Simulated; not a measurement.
CdS polymorphs, one row open

Theory: DFT PBE, scalar-relativistic, plane waves, PAW. All cells share a 420 eV cutoff and Γ-centred k meshes spaced at most about 0.3 Å⁻¹ (about 0.25 or finer for metals, 2π included). No spin polarisation.

These are static total energies at zero pressure. Rows are sorted by volume; energies count from the lowest form computed. Coordination counts S atoms around Cd (those within 1.25 times the shortest such distance or 1.15 times the sum of covalent radii). Angle strain is the mean square deviation of the bond angles at all atoms from the tetrahedral 109.47°. Of 12 forms computed, the table holds all three-dimensional ones with coordination Cd 4, no like-atom bonds and ΔE under 0.9 eV/atom.

```
row                     form    source  atoms  coordination  V (Å³/atom)  angle strain (deg²)  gap on mesh (eV)  ΔE (meV/atom)
  1                     Fdd2  invented      4          Cd 4         23.5                  250              0.75            119
  2                    Pm-3m  invented      6          Cd 4         24.5                 1911                 0            664
  3                   P3_221  invented      6          Cd 4         25.2                  142              0.98             77
  4  zinc blende type, F-43m       COD      2          Cd 4         26.0                    0              1.04              1
  5    wurtzite type, P6_3mc       COD      4          Cd 4         26.0                    0              1.11              0
  6                 P4_2/mmc  invented      4          Cd 4         26.7                 1015                 0              ?
  7                 P4_2/mnm  invented      8          Cd 4         27.4                   74              1.20             29
  8                    I-43m  invented      8          Cd 4         33.0                  315              1.50            114
```

The cell of row 6:

```yaml
crystal:
  lattice:
    - [3.90103, 0.00000, 0.00000]
    - [0.00000, 3.90103, 0.00000]
    - [0.00000, 0.00000, 7.02789]
  atoms:
    - { symbol: Cd, position: [0.00000, 0.50000, 0.00000] }
    - { symbol: Cd, position: [0.50000, 0.00000, 0.50000] }
    - { symbol: S, position: [0.50000, 0.50000, 0.25000] }
    - { symbol: S, position: [0.50000, 0.50000, 0.75000] }
```

**Question.** Fit a straight line of ΔE against angle strain through the other rows with coordination Cd 4 (rows 1, 2, 3, 4, 5, 7 and 8) and estimate the missing value.

**Answer.** Over the 7 rows the mean angle strain is 384.57 deg² and the mean energy is 143.4 meV/atom. The sums of products of deviations are S_xx = 2804000 and S_xy = 961500, so the slope is 961500/2804000 = 0.3429 (r = 1.00, rms misfit 13 meV/atom). At 1015 deg² the line gives 143.4 + (0.3429) × (1015 − 384.57) = 360 meV/atom. The computed value is 316 meV/atom, so the line is off by +44 meV/atom, more than the largest miss among the fitted rows (22 meV/atom), so the trend is a weak guide for this row. Series like this were kept mostly where the rows, the open one included, follow a line; many others don't. A term quadratic in the angles, as in Keating's model, is the usual reason for such a line; stretched bonds and ring sizes add to it.

The lowest form is a structure that the Crystallography Open Database (COD) lists. Another listed form, in F-43m, lies only 1 meV/atom higher, within the functional's error.

Kohn–Sham gaps at this level usually fall short of measured ones. The zero gap of P4_2/mmc, Pm-3m may come from the functional, which often closes small gaps. Cells relaxed within their symmetry can be saddle points. Some structure types and database cells were kept out of the candidates from the start, so a known form may be missing.
